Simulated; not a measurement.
The system is SrFe2As2.

```xyz
5
Lattice="0.0000 2.7891 6.1482 2.7588 0.0000 6.1482 2.7588 2.7891 0.0000" Properties=species:S:1:pos:R:3 pbc="T T T"
Sr    0.0000    0.0000    0.0000
As    2.7588    2.7891    7.8550
As    2.7588    2.7891    4.4415
Fe    1.3794    1.3946    3.0741
Fe    4.1381    4.1837    9.2224
```

Alike in all runs: program unnamed; functional PBE; potentials or basis built-in PAW; cutoff 420 eV (not typed: the program's choice for these potentials); k mesh 7 × 7 × 7; occupations fermi-dirac, width 0.05 eV.

Starts and where they ended:

```csv
start,free energy over the lowest (meV/atom),net moment (μB),site or absolute moments (μB),gap
"collinear spin, random start of up to 1.99 μB",0.0,0.00,"Sr +0.00; As +0.00; Fe +1.76, -1.76",none (metal or under the smearing width)
"collinear spin, ferrimagnetic start of up to 3 μB",0.0,0.00,"Sr +0.00; As -0.00; Fe +1.76, -1.76",none (metal or under the smearing width)
"collinear spin, ferromagnetic start of up to 3 μB",0.0,0.00,"Sr +0.00; As -0.00; Fe +1.76, -1.76",none (metal or under the smearing width)
no spin polarisation,29.0,-,-,none (metal or under the smearing width)
"collinear spin, antiferromagnetic start of up to 3 μB",0.0,0.00,"Sr +0.00; As -0.00; Fe +1.76, -1.76",none (metal or under the smearing width)
```

Allowing spin polarisation gains 29 meV/atom. A still lower state may exist.

Caveats: the starting moments weren't kept (some runs); forces of over 1 eV/Å show positions far from the minimum, so gaps and moduli don't describe the material at rest (some runs).

Time and hardware: 5 timed runs behind this (PBE single point; inputs of 5 atoms) took 8 s to 3.7 min of wall time each (median 54 s), on 2 threads of Arm Neoverse V2. Launch command: `dft run input.yaml --threads 2 --pin off --max-ram 5632MiB --backend cpu --events-out ev --progress --plain --runs-dir out`. The hosts were shared, so the times are rough. The program was a development build.
